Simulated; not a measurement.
**CrB2: the effect of functional**

CrB2:

```
CELL_PARAMETERS angstrom
3.00908 0.00000 0.00000
-1.50454 2.60594 0.00000
0.00000 0.00000 3.11040
ATOMIC_POSITIONS crystal
Cr 0.00000 0.00000 0.00000
B 0.66667 0.33333 0.50000
B 0.33333 0.66667 0.50000
```

The cell isn't the ideal one: volume scaled by 1.04.

Alike in all runs:

* Program: an electronic-structure code
* Task: single point
* Potentials or basis: built-in PAW
* k mesh: 10 × 10 × 9
* Occupations: fermi-dirac, width 0.05 eV
* Spin: collinear spin, ferromagnetic start
* Starting moments: [3.0, 0.0, 0.0] μB

```tsv
functional	cutoff	pressure (GPa)	moment (μB)
LDA	420 eV (not typed: the program's choice for these potentials)	-27.0	1.14
PBEsol	420 eV (not typed: the program's choice for these potentials)	-19.4	1.34
r2SCAN	500 eV (not typed: the program's choice for these potentials)	?	?
```

**Question.** What does the run with functional r2SCAN give?

**Answer.** Pressure -7.7 GPa; moment 2.10 μB.

Caveats: a cell with one magnetic atom can't hold antiferromagnetic order, which such compounds often take; the PAW data sets come from PBE, with cores solved anew for the run's functional, which leaves a small shift of forces and pressure; the magnetic or orbital state may not be the lowest (some runs).

Wall times with 3 atoms in the input: LDA single point, 5 s; PBEsol single point, 5.7 s; r2SCAN single point, 9.5 s. They ran on 2 threads of Intel Xeon at 2.7 GHz. The times give a sense of scale, and aren't a controlled comparison. The hosts were shared with other jobs. The program was a development build.
